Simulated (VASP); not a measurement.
Here is a VASP 6.6.1 calculation.

The input INCAR:

```
PREC = Accurate
ENCUT = 520
EDIFF = 1E-6
ISMEAR = 0
SIGMA = 0.012
LREAL = False
LASPH = True
NELM = 80
ALGO = Fast
ISIF = 2
LWAVE = False
LCHARG = True
GGA = PE
LELF = True
LVHAR = True
```

File KPOINTS:

```
Automatic mesh
0
Gamma
  8 8 4
```

File POSCAR:

```
GaP
1.0
    3.8417188846      0.0000000000      0.0000000000
   -1.9208594423      3.3270261483      0.0000000000
    0.0000000000      0.0000000000      6.3329327300
Ga P
2 2
Direct
    0.3333333333      0.6666666667      0.0000544900
    0.6666666667      0.3333333333      0.5000544900
    0.3333333333      0.6666666667      0.3739455100
    0.6666666667      0.3333333333      0.8739455100
```

Potentials or basis: VASP PAW PBE potentials, release 64 (Ga_d, P).

Command:

```sh
$ cat potpaw_PBE.64/Ga_d/POTCAR potpaw_PBE.64/P/POTCAR > POTCAR
$ mpirun -np 1 vasp_std > vasp.out
```

Task: What does it give for the band gap on the k mesh?

Result: 1.37 eV, direct.

Task: What does it give for the pressure?

Result: 2.6 GPa.

Forces in eV/Å, atoms in the order of the input:
```
Ga   0.000  0.000  0.002
Ga   0.000  0.000  0.002
P    0.000  0.000 -0.002
P    0.000  0.000 -0.002
```

A k mesh can miss the band edges.

Timing: the PBE single point behind this (4 atoms in its input) took 85 s on one MPI rank of AMD EPYC 7R43 (Zen 3). The host was shared with other jobs, which can slow a run.
